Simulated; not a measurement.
A plane-wave DFT run (scalar-relativistic PAW potentials unless the input names others): input and command.

```yaml
crystal:
  lattice:
    - [4.3213880278, 0.0, 0.0]
    - [0.0, 4.3213880278, 0.0]
    - [0.0, 0.0, 15.5824913416]
  atoms:
    - { symbol: Sb, position: [0.5028506563, 0.0, 0.0290405511] }
    - { symbol: Ga, position: [-0.5024643807, -0.5, 0.1313851776] }
    - { symbol: Sb, position: [-0.0031030585, -0.5, 0.2297449784] }
    - { symbol: Ga, position: [-1.007540129, -1.0, 0.3280349551] }
    - { symbol: Sb, position: [-0.508169563, -1.0, 0.4274269657] }
    - { symbol: Ga, position: [-1.5107754768, -1.5, 0.5270037316] }
    - { symbol: Au, position: [-1.4917432734, -1.5, 0.6794485622] }
    - { symbol: Au, position: [-0.994325897, -1.0, 0.6763511174] }
    - { symbol: Au, position: [-1.9934976858, -1.5, 0.7940644905] }
    - { symbol: Au, position: [-1.4947427373, -1.0, 0.7961592973] }
    - { symbol: Au, position: [-2.494226348, -1.5, 0.9091283727] }
    - { symbol: Au, position: [-1.9962746202, -1.0, 0.9238956625] }
basis:
  ecutwfc: "18.4 Ry"
kpoints:
  mp_grid: { grid: [8, 8, 2] }
hamiltonian:
  xc: pbesol
scf:
  occupations: { method: gaussian, width: 0.1 }
  mixing: { algorithm: broyden, beta: 0.2 }
output:
  forces: true
  eigenvalues: true
  stress: true
```

```bash
dft run input.yaml --threads 4 --pin off --max-ram 8192MiB --backend cpu --events-out ev --progress --plain --runs-dir out
```

Abridged log:
```
Warning: basis.ecutwfc = 250.34475346 eV is below the records' recommended 420 eV, and the density's cutoff is lower with it unless basis.ecutrho_ratio is high enough to keep the records' density cutoff: compare with a run at a higher cutoff
Pseudopotentials: kind: paw
Pseudopotential: Sb, paw, valence charge 15, recommended cutoff 420 eV (normal)
Pseudopotential: Ga, paw, valence charge 13, recommended cutoff 420 eV (normal)
Pseudopotential: Au, paw, valence charge 19, recommended cutoff 420 eV (normal)
Functional definition: PBEsol
Crystal: 12 atoms, lattice volume = 290.994 Å³
Basis set: ecut = 250.34475346 eV, 2649 PW (Γ), exchange–correlation on 48×48×162 points (8 copies of the dense FFT grid, shifted against one another)
Bands: 119, of which v1, the nominal top of the filled ones, is band 99 counted from 1 (98 counted from 0)
Symmetry: 2 space group operations
Space group: Pm (ITA 6), of the structure as read, at distance tolerance 6.6e-5 Å
k-points: 50 of 128 (time reversal used)
Initial density: superposition of atomic densities (neutral atoms: chi_scale 0, normalization atom), corrected by the library's trained network
Initial wavefunctions: pseudopotential atomic-orbital guess
Functional: x = pbesol(κ = 0.804, μ = 0.12345679), c = pbesol(β = 0.046)
SCF iter   1: F=—  HF=-108481.594757 eV  |F-HF|=—  |Δ(HF+E_count)|=         —  Δρ=2.58e-2  dr2=1.63e0  ethr=1.77e-3  ⟨swp⟩=5.6  Hψ=21059  notcnv=0  defer=95
SCF iter   2: F=—  HF=-108480.981738 eV  |F-HF|=—  |Δ(HF+E_count)|=   6.13e-1  Δρ=1.71e-2  dr2=7.30e-1  ethr=8.23e-4  ⟨swp⟩=2.0  Hψ=10224  notcnv=0  defer=551  κ⁻¹=1.0e0(r=1)
SCF iter   3: F=—  HF=-108480.644305 eV  |F-HF|=—  |Δ(HF+E_count)|=   3.37e-1  Δρ=8.46e-3  dr2=1.62e-1  ethr=3.68e-4  ⟨swp⟩=2.0  Hψ=8708  notcnv=0  defer=551  κ⁻¹=1.0e-2(r=2)
SCF iter   4: F=—  HF=-108480.627980 eV  |F-HF|=—  |Δ(HF+E_count)|=   1.63e-2  Δρ=1.94e-3  dr2=6.37e-3  ethr=8.18e-5  ⟨swp⟩=2.0  Hψ=7433  notcnv=0  defer=551  κ⁻¹=3.4e-4(r=3)
SCF iter   5: F=—  HF=-108480.628160 eV  |F-HF|=—  |Δ(HF+E_count)|=   1.80e-4  Δρ=6.48e-4  dr2=1.27e-3  ethr=3.22e-6  ⟨swp⟩=1.9  Hψ=7444  notcnv=0  defer=582  κ⁻¹=1.6e-4(r=4)
SCF iter   6: F=—  HF=-108480.627939 eV  |F-HF|=—  |Δ(HF+E_count)|=   2.21e-4  Δρ=2.03e-4  dr2=1.02e-4  ethr=6.43e-7  ⟨swp⟩=2.3  Hψ=8894  notcnv=0  defer=582  κ⁻¹=1.1e-5(r=5)
SCF iter   7: F=—  HF=-108480.627930 eV  |F-HF|=—  |Δ(HF+E_count)|=   9.13e-6  Δρ=8.37e-5  dr2=1.72e-5  ethr=5.17e-8  ⟨swp⟩=2.0  Hψ=7516  notcnv=0  defer=582  κ⁻¹=9.4e-7(r=6)
SCF iter   8: F=—  HF=-108480.627916 eV  |F-HF|=—  |Δ(HF+E_count)|=   1.40e-5  Δρ=5.38e-5  dr2=6.86e-6  ethr=8.66e-9  ⟨swp⟩=2.2  Hψ=8404  notcnv=0  defer=618  κ⁻¹=5.9e-7(r=7)
SCF iter   9: F=—  HF=-108480.627915 eV  |F-HF|=—  |Δ(HF+E_count)|=   8.83e-7  Δρ=1.68e-5  dr2=1.07e-6  ethr=3.46e-9  ⟨swp⟩=2.0  Hψ=9092  notcnv=0  defer=618  κ⁻¹=6.2e-8(r=8)
SCF iter  10: F=-108480.627915 eV  HF=-108480.627915 eV  |F-HF|=1.34e-8  |Δ(HF+E_count)|=   1.11e-7  Δρ=5.30e-6  dr2=9.99e-8  ethr=5.05e-11  ⟨swp⟩=9.0  Hψ=28132  notcnv=0
SCF 1 converged in 10 iterations: F = -108480.627915 eV  dr2 = 9.99e-8
SCF converged after 10 iterations
Stability not checked: this state was not tested for a lower state beside it, because the mixer in use, unlike msr1, does not test its closes by its own steps (another_mixer; see scf.mixing.algorithm and scf.lower_state_search)
Free energy (F): -108480.627915 eV
Harris-Foulkes:  -108480.627915 eV  (|F-HF|=1.34e-8)
Internal energy: -108480.610751 eV  (E = F + TS)
E sigma→0 (E₀):  -108480.619333 eV
Entropy (-TS):   -0.017164 eV (-1.430 meV/atom)
Fermi energy:    11.455633 eV
--- Forces (eV/Å), atoms counted from 1 ---
  atom   1  Sb    -0.01005674     0.00000000     0.25323305
  atom   2  Ga    -0.00105004     0.00000000     0.02124986
  atom   3  Sb    -0.00526994     0.00000000    -0.02006543
  atom   4  Ga     0.00623827     0.00000000     0.01470467
  atom   5  Sb    -0.00930461     0.00000000    -0.00835172
  atom   6  Ga     0.01085385     0.00000000     0.05571041
  atom   7  Au     0.00241497     0.00000000    -0.44585473
  atom   8  Au    -0.00045567     0.00000000    -0.26881710
  atom   9  Au    -0.00062452     0.00000000     0.12128393
  atom  10  Au    -0.00701333     0.00000000     0.05457872
  atom  11  Au    -0.00059644     0.00000000     0.25418728
  atom  12  Au     0.01487190     0.00000000    -0.03188544
--- Stress (GPa, compression-positive) ---
       -1.533338       0.000000       0.152916
        0.000000      -1.135426       0.000000
        0.152916       0.000000       1.091513
  P = ⅓ Tr σ = -0.5258 GPa (-5.258 kbar)
```

Apart from outputs, empty bands and the relaxation, which only the reference makes, the input differs from a reference run on usual settings in basis.ecutwfc: 420 → "18.4 Ry"; scf.mixing.algorithm: not typed → "broyden"; scf.mixing.beta: not typed → 0.2. The reference, at the same geometry, ended its own course with pressure -1.41 GPa, largest force 0.019 eV/Å, no gap on the mesh. This run converged in 10 SCF iterations with an energy at zero smearing 1.2 eV/atom above the reference's, pressure -0.53 GPa, largest force 0.446 eV/Å, no gap on the mesh. Its cutoff is looser than usual, and the result moved.

Time: 23 s on 4 threads of Arm Neoverse V2 (shared host), peak memory 0.96 GiB.